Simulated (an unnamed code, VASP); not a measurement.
## BaO2 in VASP and in the unnamed code

```xyz
3
Lattice="-1.9008 1.9008 3.3893 1.9008 -1.9008 3.3893 1.9008 1.9008 -3.3893" Properties=species:S:1:pos:R:3 pbc="T T T"
Ba    0.0000    0.0000    0.0000
O     0.0000    0.0000    2.6484
O     0.0000    0.0000    4.1302
```

Alike in both runs: task single point; functional PBE; k mesh 10 × 10 × 10; occupations gaussian, width 0.05 eV; no spin polarisation.

|  | VASP | unnamed code |
| --- | --- | --- |
| version | VASP 6.6.1 | unnamed code |
| potentials or method | VASP PAW PBE potentials, release 64 (Ba_sv, O) | scalar-relativistic, plane waves, PAW |
| plane-wave cutoff (eV) | 520 | 420 |
| valence electrons in the cell | 22 | 22 |

VASP gave:

| Property | Result |
| --- | --- |
| gap on the k mesh at the Fermi level (eV) | 2.16 |
| least direct gap on the mesh (eV) | 2.16 |
| pressure (GPa) | 5.1 |
| largest component of the traceless stress (GPa) | 1.40 |
| rms of the force components (eV/Å) | 0.134 |

Estimate the unnamed code's values.

gap on the k mesh at the Fermi level (eV): 2.26; least direct gap on the mesh (eV): 2.26; pressure (GPa): 2.9; largest component of the traceless stress (GPa): 0.79; rms of the force components (eV/Å): 0.034.

Atom by atom the forces differ by 0.100 eV/Å (rms over components).

Caveats: spin-orbit coupling is left out, which moves the levels of the heavy elements. A k mesh can miss the band edges.
